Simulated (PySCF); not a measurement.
Input of a PySCF 2.14.0 run:

run.py

```python
import json
import numpy as np
from pyscf.pbc import gto, scf, dft, df

cell = gto.Cell()
cell.basis = {'As': 'DZVP-MOLOPT-SR-GTH-q5', 'Ga': 'DZVP-MOLOPT-SR-GTH-q13'}
cell.pseudo = {'As': 'GTH-PBE-q5', 'Ga': 'GTH-PBE-q13'}
cell.fromfile('GaAs.cif')
cell.ke_cutoff = 211  # hartree
cell.exp_to_discard = 0.02
cell.precision = 1e-08
cell.space_group_symmetry = True
cell.symmorphic = False
cell.max_memory = 5880  # MB
cell.verbose = 4
cell.build()

res = {}
kpts = cell.make_kpts([10, 5, 9], space_group_symmetry=True, time_reversal_symmetry=True)
cell.space_group_symmetry = False  # the mesh holds the operations; no search on the supercells of the integral code
mf = dft.KRKS(cell, kpts, xc='pbesol')
mf = mf.multigrid_numint()
mf = mf.smearing(sigma=0.00183747, method='fermi')  # hartree
mf.conv_tol = 1e-07
mf.max_cycle = 60

mf.kernel()
res.update(converged=bool(mf.converged), e_tot=mf.e_tot, nelec=cell.nelectron, nao=cell.nao, mesh=list(map(int, cell.mesh)), a=cell.lattice_vectors().tolist(), coords=cell.atom_coords().tolist(),
           mo_energy=[np.real(x).tolist() for x in mf.mo_energy], mo_occ=[np.real(x).tolist() for x in mf.mo_occ])
res.update(e_free=mf.e_free, e_zero=mf.e_zero)
res.update(kpts=kpts.kpts_scaled_ibz.tolist(), weights=kpts.weights_ibz.tolist())
res['parts'] = {k: float(np.real(v)) for k, v in mf.scf_summary.items() if np.isscalar(v)}
json.dump(res, open('results.json', 'w'))
if not mf.converged:
    raise SystemExit('SCF not converged')

print('levels (eV)')
for i, kp in enumerate(res['kpts'][:40]):
    print('k %7.4f %7.4f %7.4f  ' % tuple(kp), ' '.join('%.3f' % (x * 27.211386) for x in res['mo_energy'][i][:14]))

mf = mf.to_khf()  # unfold to the whole mesh
kpts = mf.kpts
# Mulliken populations
dm, s = np.asarray(mf.make_rdm1()), np.asarray(mf.get_ovlp())
sites = cell.aoslice_by_atom()[:, 2:]
tot = np.einsum('kij,kji->i', dm, s).real / len(kpts)
res['mulliken'] = [cell.atom_charge(i) - tot[a0:a1].sum() for i, (a0, a1) in enumerate(sites)]
print('Mulliken charges', np.round(res['mulliken'], 5))

# density of states, Gaussians of 0.15 eV
e = np.asarray(mf.mo_energy).real.reshape(1, -1) * 27.211386
ef = mf.get_fermi()
ef = np.max(ef) * 27.211386
x = np.arange(-15, 10.01, 0.1) + round(ef, 1)
dos = np.exp(-((x[:, None, None] - e) / 0.15) ** 2 / 2).sum(-1).T / (0.15 * np.sqrt(2 * np.pi) * len(kpts)) * 2
res.update(dos_e=x.tolist(), dos=dos.tolist())
for a, b in zip(x[::5], dos.T[::5]):
    print('%8.2f' % a, ' '.join('%9.4f' % y for y in b))

# density on a uniform mesh
grids = dft.gen_grid.UniformGrids(cell)
grids.mesh = [15, 29, 17]
grids.build()
ni = dft.numint.KNumInt()
rho = [ni.get_rho(cell, x, grids, kpts) for x in [dm]]
np.save('rho.npy', np.reshape(rho, (-1, *grids.mesh)))
res['done'] = True
json.dump(res, open('results.json', 'w'))
```

Contents of GaAs.cif:

```cif
data_GaAs
_cell_length_a 2.67506300
_cell_length_b 5.26947800
_cell_length_c 2.82210000
_cell_angle_alpha 90.00000000
_cell_angle_beta 90.00000000
_cell_angle_gamma 90.00000000
_space_group_name_H-M_alt 'P1'
_space_group_name_Hall 'P 1'
_space_group_IT_number 1
loop_
_space_group_symop_operation_xyz
'x,y,z'
loop_
_atom_site_label
_atom_site_type_symbol
_atom_site_symmetry_multiplicity
_atom_site_Wyckoff_symbol
_atom_site_fract_x
_atom_site_fract_y
_atom_site_fract_z
_atom_site_occupancy
As1 As 1 a 0.0000000000 0.0000000000 0.0006130000 1
Ga1 Ga 1 a 0.0000000000 0.5000000000 0.6493870000 1
```

Potentials or basis: DZVP-MOLOPT-SR/GTH-PBE (potentials made for PBE).

Launch:

```sh
$ OMP_NUM_THREADS=4 python -u run.py > log
```

Question: Estimate the band gap on the k mesh.

Answer: None (metal or under the smearing width).

Question: Estimate the Mulliken charges.

Answer: As -0.03; Ga +0.03 e.

States per cell in windows of 0.5 eV (zero at the Fermi level; states under -8 eV left out):
```
from (eV)  total
     -8.0   0.20
     -7.5   0.19
     -7.0   0.22
     -6.5   0.22
     -6.0   0.31
     -5.5   0.30
     -5.0   0.33
     -4.5   0.37
     -4.0   0.45
     -3.5   0.48
     -3.0   0.38
     -2.5   0.47
     -2.0   0.44
     -1.5   0.50
     -1.0   0.54
     -0.5   0.41
      0.0   0.49
      0.5   0.30
      1.0   0.38
      1.5   0.47
      2.0   0.50
      2.5   0.49
      3.0   0.33
      3.5   0.39
      4.0   0.63
      4.5   0.46
      5.0   0.69
      5.5   0.47
      6.0   0.57
      6.5   0.35
      7.0   0.56
      7.5   0.35
```

Caveat: the basis of atomic orbitals isn't converged, which shifts pressures, moduli and gaps.

Timing: the PySCF run behind this (2 atoms in its input) took 94 s (wall time) on 4 threads of AMD EPYC (Zen 3). The host was shared with other jobs.
